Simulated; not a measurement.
A plane-wave DFT run (scalar-relativistic PAW potentials unless the input names others): input and command.

```yaml
crystal:
  lattice:
    - [5.7276133413, 0.0, 0.0]
    - [0.0, 2.8638066707, -2.8638066707]
    - [1.1455226683, 8.0186586779, 9.1641813461]
  atoms:
    - { symbol: Al, position: [-0.0499966667, 0.0499966667, 0.2499833333] }
    - { symbol: Al, position: [0.41667, 0.58333, 0.41665] }
    - { symbol: Al, position: [-0.1166633333, 0.1166633333, 0.5833166667] }
    - { symbol: Al, position: [0.3500033333, 0.6499966667, 0.7499833333] }
    - { symbol: Al, position: [-0.18333, 0.18333, 0.91665] }
    - { symbol: Al, position: [0.4833366667, 0.5166633333, 0.0833166667] }
    - { symbol: As, position: [0.66667, 0.08333, 0.41665] }
    - { symbol: As, position: [0.1333366667, 0.6166633333, 0.5833166667] }
    - { symbol: As, position: [0.6000033333, 0.1499966667, 0.7499833333] }
    - { symbol: As, position: [0.06667, 0.68333, 0.91665] }
    - { symbol: As, position: [0.7333366667, 0.0166633333, 0.0833166667] }
    - { symbol: As, position: [0.2000033333, 0.5499966667, 0.2499833333] }
basis:
  ecutwfc: 420
kpoints:
  mp_grid: { grid: [5, 7, 3] }
hamiltonian:
  xc: pbe
scf:
  occupations: { method: gaussian, width: 0.05 }
  max_iter: 2
output:
  forces: true
  eigenvalues: true
  stress: true
```

```bash
dft run input.yaml --threads 2 --pin off --max-ram 5120MiB --backend cpu --events-out ev --progress --plain --runs-dir out
```

Abridged log:
```
Basis set: ecut = 420 eV, 5529 PW (Γ), exchange–correlation on 80×60×180 points (8 copies of the dense FFT grid, shifted against one another)
Bands: 66, of which v1, the nominal top of the filled ones, is band 54 counted from 1 (53 counted from 0)
Symmetry: 1 space group operations
k-points: 53 of 105 (time reversal used)
SCF iter   1: F=—  HF=-32365.032276 eV  |F-HF|=—  |Δ(HF+E_count)|=         —  Δρ=2.72e-3  dr2=4.65e-2  ethr=1.77e-3  ⟨swp⟩=7.5  Hψ=32177  notcnv=0
SCF iter   2: F=—  HF=-32365.027612 eV  |F-HF|=—  |Δ(HF+E_count)|=   4.66e-3  Δρ=1.73e-3  dr2=2.42e-2  ethr=4.31e-5  ⟨swp⟩=5.5  Hψ=17132  notcnv=0
```

Task: What should be changed?

Result: The fault is too few SCF iterations (scf.max_iter: not typed → 2, the first being the value of the sound run). Setting it back cures it. The log, from which this was withheld above, says: «Error: did not converge after 2 iterations: dr2 = 2.42e-2 (threshold 1.00e-7), under the density mixer `msr1`, which `scf.mixing.algorithm: auto` chose by the deck's other keys (type `scf.mixing.algorithm: msr1` to keep it); raise `scf.max_iter`, which need not help a stalled SCF, or adjust the mixing (`scf.mixing`) or, under a smearing, its width (`scf.occupations.width` …» The run stopped without converging. A reference run from the same start on usual settings converged with pressure 1.75 GPa, largest force 3.507 eV/Å, no gap on the mesh.

Time: 31 s on 2 threads of Arm Neoverse V2 (shared host), peak memory 0.9 GiB.